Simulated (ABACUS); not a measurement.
# SnSe2 (P-3m1) in ABACUS: further runs

Runs on SnSe2. Level: rPW86PBE. Tasks: single point, relaxation of cell and atoms.

Program: ABACUS 3.10.1. These are calculated values, not measurements. Logs are shortened: lines on timing, memory, paths and dates and some standing lists are left out, and cuts for length are marked.

**1. The crystal as given**

The structure is trigonal, space group P-3m1 (No. 164). Conventional cell: a = 3.811 Å, b = 3.811 Å, c = 6.136 Å, α = 90.00°, β = 90.00°, γ = 120.00°. Sn (site symmetry -3m) has 6 Se at 2.68 Å as nearest neighbours. Se (site symmetry 3m) is surrounded by 3 Sn at 2.68 Å.

**2. Single point, rPW86PBE**

Input file run_abacus.py:

```python
"""ABACUS run from a structure file: ASE reads it, the script writes STRU, KPT and INPUT."""
import re
import subprocess
from ase.io import read
from ase.units import Bohr

atoms = read("SnSe2.xyz")
atoms = atoms[(-atoms.numbers).argsort(kind="stable")]  # ABACUS lists atoms element by element
pseudo = {'Sn': 'Sn.upf', 'Se': 'Se.upf'}
orbital = {}
magmoms = None
kmesh = [6, 6, 4]
params = {
    'suffix': 'SnSe2',
    'calculation': 'scf',
    'basis_type': 'pw',
    'pseudo_dir': './',
    'symmetry': 1,
    'dft_functional': 'GGA_X_RPW86+GGA_C_PBE',
    'ecutwfc': 87,
    'pseudo_rcut': 10,
    'nspin': 1,
    'nbands': 34,
    'ks_solver': 'dav',
    'smearing_method': 'fd',
    'smearing_sigma': 0.00367493,
    'scf_thr': 1e-08,
    'scf_nmax': 100,
    'mixing_type': 'broyden',
    'mixing_beta': 0.7,
    'cal_force': 1,
    'cal_stress': 1,
    'out_chg': 1,
    'kpar': 4,
}

symbols = atoms.get_chemical_symbols()
elements = list(dict.fromkeys(symbols))
lines = ["ATOMIC_SPECIES"] + [f"{e} {atoms.get_masses()[symbols.index(e)]:.4f} {pseudo[e]}" for e in elements]
if orbital:
    lines += ["", "NUMERICAL_ORBITAL"] + [orbital[e] for e in elements]
lines += ["", "LATTICE_CONSTANT", f"{1 / Bohr:.10f}", "", "LATTICE_VECTORS"]
lines += [" ".join(f"{x:.10f}" for x in v) for v in atoms.cell]
lines += ["", "ATOMIC_POSITIONS", "Direct"]
for e in elements:
    lines += ["", e, "0.0", str(symbols.count(e))]
    for i, p in enumerate(atoms.get_scaled_positions(wrap=False)):
        if symbols[i] == e:
            mag = "" if magmoms is None else " mag " + " ".join(str(x) for x in (magmoms[i] if isinstance(magmoms[i], list) else [magmoms[i]]))
            lines.append(" ".join(f"{x:.10f}" for x in p) + " 1 1 1" + mag)
open("STRU", "w").write("\n".join(lines) + "\n")
open("KPT", "w").write("K_POINTS\n0\nGamma\n%d %d %d 0 0 0\n" % tuple(kmesh))
open("INPUT", "w").write("INPUT_PARAMETERS\n" + "".join(f"{k:<20s}{v}\n" for k, v in params.items()))

done = subprocess.run(['mpirun', '-np', '4', 'abacus'])
if done.returncode:
    raise SystemExit(done.returncode)
log = open("OUT.SnSe2/running_scf.log").read()
print("final energy (eV):", re.findall(r"FINAL_ETOT_IS (\S+)", log))
```

Input file SnSe2.xyz:

```xyz
3
Lattice="3.8110000000 0.0000000000 0.0000000000 -1.9055000000 3.3004228138 0.0000000000 0.0000000000 0.0000000000 6.1360000000" Properties=species:S:1:pos:R:3 pbc="T T T"
Sn     0.0000000000      0.0000000000      0.0000000000
Se     1.9055000002      1.1001409378      4.6081360000
Se    -0.0000000002      2.2002818760      1.5278640000
```

Potentials or basis: unnamed-code NC PBE, plane waves.

On the command line:

```console
$ OMP_NUM_THREADS=1 python run_abacus.py > log
```

running log:

```text
[... set-up lines left out ...]
 PW ALGORITHM --------------- ION=   1  ELEC=   1--------------------------------

 Notice: Threshold on eigenvalues was too large.
 hsover_error=0.46 > DRHO=0.0972867
 Origin diag ethr = 0.01
 New diag ethr = 0.000211493

 Density error is 0.0976206364154
                          Error Threshold = 0.000211492870044
----------------------------------------------------------
     Energy           Rydberg                 eV
----------------------------------------------------------
 E_KohnSham     -648.3388325419      -8821.1023572376
 E_Harris       -646.4602497350      -8795.5429268984
 E_Fermi        0.6366848467         8.6625417452
----------------------------------------------------------

 PW ALGORITHM --------------- ION=   1  ELEC=   2--------------------------------

 Density error is 0.017877220289
                          Error Threshold = 0.000212218774816
----------------------------------------------------------
     Energy           Rydberg                 eV
----------------------------------------------------------
 E_KohnSham     -648.3619247395      -8821.4165427047
 E_Harris       -648.4442537969      -8822.5366869962
 E_Fermi        0.6610775243         8.9944211505
----------------------------------------------------------

 PW ALGORITHM --------------- ION=   1  ELEC=   3--------------------------------

 Density error is 0.000936712682552
                          Error Threshold = 3.88635223675e-05
----------------------------------------------------------
     Energy           Rydberg                 eV
----------------------------------------------------------
 E_KohnSham     -648.3659026367      -8821.4706647730
 E_Harris       -648.3531810464      -8821.2975786573
 E_Fermi        0.6578152175         8.9500351888
----------------------------------------------------------

 PW ALGORITHM --------------- ION=   1  ELEC=   4--------------------------------

 Density error is 3.25066132273e-05
                          Error Threshold = 2.03633191859e-06
----------------------------------------------------------
     Energy           Rydberg                 eV
----------------------------------------------------------
 E_KohnSham     -648.3660537545      -8821.4727208359
 E_Harris       -648.3474501573      -8821.2196059097
 E_Fermi        0.6592582901         8.9696691987
----------------------------------------------------------

 PW ALGORITHM --------------- ION=   1  ELEC=   5--------------------------------

 Density error is 2.07448400752e-06
                          Error Threshold = 7.06665504942e-08
----------------------------------------------------------
     Energy           Rydberg                 eV
----------------------------------------------------------
 E_KohnSham     -648.3660624836      -8821.4728396006
 E_Harris       -648.3625767525      -8821.4254137969
 E_Fermi        0.6593734444         8.9712359539
----------------------------------------------------------

 PW ALGORITHM --------------- ION=   1  ELEC=   6--------------------------------

 Density error is 9.19735320393e-08
                          Error Threshold = 4.50974784244e-09
----------------------------------------------------------
     Energy           Rydberg                 eV
----------------------------------------------------------
 E_KohnSham     -648.3660628950      -8821.4728451987
 E_Harris       -648.3645462419      -8821.4522100737
 E_Fermi        0.6593855473         8.9714006226
----------------------------------------------------------

 PW ALGORITHM --------------- ION=   1  ELEC=   7--------------------------------

 Density error is 2.99833201592e-09
                          Error Threshold = 1.99942460955e-10
----------------------------------------------------------
     Energy           Rydberg                 eV
----------------------------------------------------------
 E_KohnSham     -648.3660629216      -8821.4728455604
 E_KS(sigma->0) -648.3660618540      -8821.4728310354
 E_Harris       -648.3662712558      -8821.4756800925
 E_band         -61.6586479455       -838.9089430351
 E_one_elec     -354.9698510313      -4829.6125922370
 E_Hartree      194.1196153953       2641.1328629441
 E_xc           -146.4678111357      -1992.7968050339
 E_Ewald        -341.0480140147      -4640.1962821836
 E_entropy(-TS) -0.0000021351        -0.0000290501
 E_descf        0.0000000000         0.0000000000
 E_exx          0.0000000000         0.0000000000
 E_Fermi        0.6593957961         8.9715400645
----------------------------------------------------------

 charge density convergence is achieved
 final etot is -8821.4728456 eV
 EFERMI = 8.9715400645 eV

 STATE ENERGY(eV) AND OCCUPATIONS    NSPIN == 1
 1/6 kpoint (Cartesian) = 0.0000 0.0000 0.0000 (7139 pws)
       1       -38.2860      0.0138889
       2       -38.2860      0.0138889
       3       -38.2859      0.0138889
       4       -38.2859      0.0138889
       5       -38.2346      0.0138889
       6       -38.2346      0.0138889
[... 26 lines left out ...]
      33        19.4323        0.00000
      34        19.4323        0.00000

 2/6 kpoint (Cartesian) = -0.043733 0.025249 0.0000 (7135 pws)
       1       -38.2860      0.0833333
       2       -38.2859      0.0833333
       3       -38.2858      0.0833333
       4       -38.2858      0.0833333
       5       -38.2346      0.0833333
       6       -38.2345      0.0833333
[... 26 lines left out ...]
      33        19.2848        0.00000
      34        20.4388        0.00000

 3/6 kpoint (Cartesian) = -0.087466 0.050499 0.0000 (7148 pws)
       1       -38.2860      0.0833333
       2       -38.2859      0.0833333
       3       -38.2855      0.0833333
       4       -38.2855      0.0833333
       5       -38.2346      0.0833333
       6       -38.2346      0.0833333
[... 26 lines left out ...]
      33        21.1162        0.00000
      34        21.1926        0.00000

 4/6 kpoint (Cartesian) = 0.13120 0.22724 0.0000 (7148 pws)
       1       -38.2860      0.0416667
       2       -38.2859      0.0416667
       3       -38.2854      0.0416667
       4       -38.2853      0.0416667
       5       -38.2346      0.0416667
       6       -38.2346      0.0416667
[... 26 lines left out ...]
      33        21.4022        0.00000
      34        23.2075        0.00000

 5/6 kpoint (Cartesian) = -0.043733 0.075748 0.0000 (7147 pws)
       1       -38.2859      0.0833333
       2       -38.2859      0.0833333
       3       -38.2856      0.0833333
       4       -38.2856      0.0833333
       5       -38.2346      0.0833333
       6       -38.2345      0.0833333
[... 26 lines left out ...]
      33        20.5997        0.00000
      34        21.4450        0.00000

 6/6 kpoint (Cartesian) = 0.13120 0.17675 0.0000 (7147 pws)
       1       -38.2859       0.166667
       2       -38.2858       0.166667
       3       -38.2855       0.166667
       4       -38.2854       0.166667
       5       -38.2347       0.166667
       6       -38.2345       0.166667
[... 26 lines left out ...]
      33        21.5734        0.00000
      34        22.0817        0.00000

------------------------------------------------------------------------------------------
 TOTAL-FORCE (eV/Angstrom)
------------------------------------------------------------------------------------------
                       Sn1         0.0000000000         0.0000000000         0.0000000000
                       Se1         0.0000000000         0.0000000000        -1.0816056908
                       Se2         0.0000000000         0.0000000000         1.0816056908
------------------------------------------------------------------------------------------

----------------------------------------------------------------
 TOTAL-STRESS (KBAR)
----------------------------------------------------------------
        87.0966641405        -0.0000000000         0.0000000000
         0.0000000000        87.0966641416        -0.0000000000
        -0.0000000000         0.0000000000        88.2233993760
----------------------------------------------------------------
 TOTAL-PRESSURE: 87.472243 KBAR

 --------------------------------------------
 !FINAL_ETOT_IS -8821.4728455604254123 eV
 --------------------------------------------
```

INPUT:

```text
INPUT_PARAMETERS
suffix              SnSe2
calculation         scf
basis_type          pw
pseudo_dir          ./
symmetry            1
dft_functional      GGA_X_RPW86+GGA_C_PBE
ecutwfc             87
pseudo_rcut         10
nspin               1
nbands              34
ks_solver           dav
smearing_method     fd
smearing_sigma      0.00367493
scf_thr             1e-08
scf_nmax            100
mixing_type         broyden
mixing_beta         0.7
cal_force           1
cal_stress          1
out_chg             1
kpar                4
```

Run time: 12 s. Hardware: 4 MPI ranks of AMD EPYC 9R45 (Zen 5), shared host; peak memory 0.76 GiB.

What came out:

| Item | Value |
| --- | --- |
| Free energy | -8821.4728 eV |
| Pressure | 8.7 GPa |
| Largest force | 1.082 eV/Å |
| Band gap on the k mesh | 0.81 eV, indirect (least direct gap 1.00 eV) |

Forces on the atoms (eV/Å):
```
Sn   0.000  0.000  0.000
Se   0.000  0.000 -1.082
Se   0.000  0.000  1.082
```

Stress tensor (GPa, compression positive):
```
8.71 0.00 0.00
0.00 8.71 0.00
0.00 0.00 8.82
```

Levels at points of the mesh, in eV from the valence-band top:
| k point | band 21 | band 22 | band 23 | band 24 | band 25 | band 26 |
| --- | --- | --- | --- | --- | --- | --- |
| (0.00, 0.00, 0.00) | -0.38 | -0.38 | 0.00 | 1.00 | 3.03 | 4.66 |
| (0.50, 0.50, 0.00) | -2.64 | -1.19 | -0.30 | 1.16 | 3.84 | 5.49 |
| (0.00, 0.00, 0.50) | -0.79 | -0.22 | -0.22 | 2.40 | 2.99 | 4.39 |
| (0.50, 0.50, 0.50) | -1.94 | -0.83 | -0.69 | 0.85 | 4.30 | 4.87 |

Caveat: the potentials were made for another functional, which shifts forces and pressure; spin-orbit coupling is left out, which moves the levels of the heavy elements.

[end of part 1 of 2]
